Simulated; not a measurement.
Predict the output of the script below (the DFT code, driven from Python).

`input.yaml`
```yaml
crystal:
  lattice:
    - [5.819409, -2.522404, 0.0]
    - [5.819409, 2.522404, 0.0]
    - [-1.952634, 0.0, 4.652642]
  atoms:
    - { symbol: Sn, position: [0.0, 0.5, 0.0] }
    - { symbol: Sn, position: [0.5, 0.0, 0.5] }
    - { symbol: F, position: [0.339802, 0.375599, 0.359669] }
    - { symbol: F, position: [0.137895, 0.136896, 0.119171] }
    - { symbol: F, position: [0.660198, 0.624401, 0.640331] }
    - { symbol: F, position: [0.624401, 0.660198, 0.140331] }
    - { symbol: F, position: [0.862105, 0.863104, 0.880829] }
    - { symbol: F, position: [0.863104, 0.862105, 0.380829] }
    - { symbol: F, position: [0.375599, 0.339802, 0.859669] }
    - { symbol: F, position: [0.136896, 0.137895, 0.619171] }
kpoints:
  mp_grid: { grid: [3, 3, 3] }
hamiltonian:
  xc: pbesol
scf:
  occupations: { method: fixed }
  mixing: { preconditioner: kerker }
output:
  forces: true
  stress: true
  eigenvalues: true
```

The script, `snf4.py`:
```python
# -*- coding: utf-8 -*-
"""Turn an input file for SnF4 into a chain of calls."""

import dft as az


def main():
    base = az.Calculation.from_yaml("input.yaml")
    print(base.to_python())


if __name__ == "__main__":
    main()
```

```console
$ python snf4.py
(
    az.Lattice.of(((5.819409, -2.522404, 0.0), (5.819409, 2.522404, 0.0), (-1.952634, 0.0, 4.652642)))
    .atom("Sn", (0.0, 0.5, 0.0))
    .atom("Sn", (0.5, 0.0, 0.5))
    .atom("F", (0.339802, 0.375599, 0.359669))
    .atom("F", (0.137895, 0.136896, 0.119171))
    .atom("F", (0.660198, 0.624401, 0.640331))
    .atom("F", (0.624401, 0.660198, 0.140331))
    .atom("F", (0.862105, 0.863104, 0.880829))
    .atom("F", (0.863104, 0.862105, 0.380829))
    .atom("F", (0.375599, 0.339802, 0.859669))
    .atom("F", (0.136896, 0.137895, 0.619171))
    .calculation()
    .kpoints(3, 3, 3)
    .functional("pbesol")
    .mixing(preconditioner="kerker")
    .occupations(method="fixed")
    .forces()
    .stress()
    .band_table(publish=True)
)
```

The input is only written out: it wasn't run, and its settings aren't tested. The structure comes from a database and needn't be a stable phase.

(A comment or docstring line of the script was reworded after the run, the code is as it ran.)

Timing: the run behind this (10 atoms in its input) took 0.3 s of wall time on one thread of Arm Neoverse V2. The host was shared with other jobs. The program was a development build.
